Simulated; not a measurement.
SbAs, DFT, PBE, all-electron LAPW, scalar-relativistic, run on 1 thread of Intel(R) Xeon(R) Platinum 8375C CPU @ 2.90GHz (Ice Lake) on a shared host.

The cell is COD entry 9001315, as deposited and not checked against the literature; nothing was relaxed. The listed cell was then made from it by scaling, straining or moving an atom.

Command: `dft run input.yaml --threads 1 --pin off --max-ram 2048MiB --backend cpu --events-out ev --progress --plain --runs-dir out`

```yaml
crystal:
  lattice:
    - [2.0127488605, 1.1620610964, 3.61233]
    - [-2.0127488605, 1.1620610964, 3.61233]
    - [0.0, -2.3241221929, 3.61233]
  atoms:
    - { symbol: Sb, position: [0.5, 0.5, 0.5] }
    - { symbol: As, position: [0.0110731855, 0.0110731855, 0.0110731855] }
kpoints:
  mp_grid: { grid: [11, 11, 11] }
scf:
  occupations: { method: fermi_dirac, width: 0.05 }
hamiltonian:
  xc: pbe
  pseudopotentials: { kind: all_electron, lapw: { basis_error: 0.001 } }
output:
  forces: true
  stress: true
  eigenvalues: true
```

(1) How large is the problem that the program sets up?

(2) Estimate the wall time.

(3) And the same cell and mesh by PAW (frozen-core files), asked for forces, stress, eigenvalues, efg, on the same hardware?

(4) And the same cell and mesh by crystal-made all-electron datasets, asked for forces, stress, eigenvalues, efg, on the same hardware?

## Answers

(1) 146 irreducible k-points, 369 plane waves at Γ, 28 bands.

(2) 85 s of wall time for 10 SCF iterations. Times on shared machines scatter by tens of per cent.

(3) 15 s.

(4) 11 s.
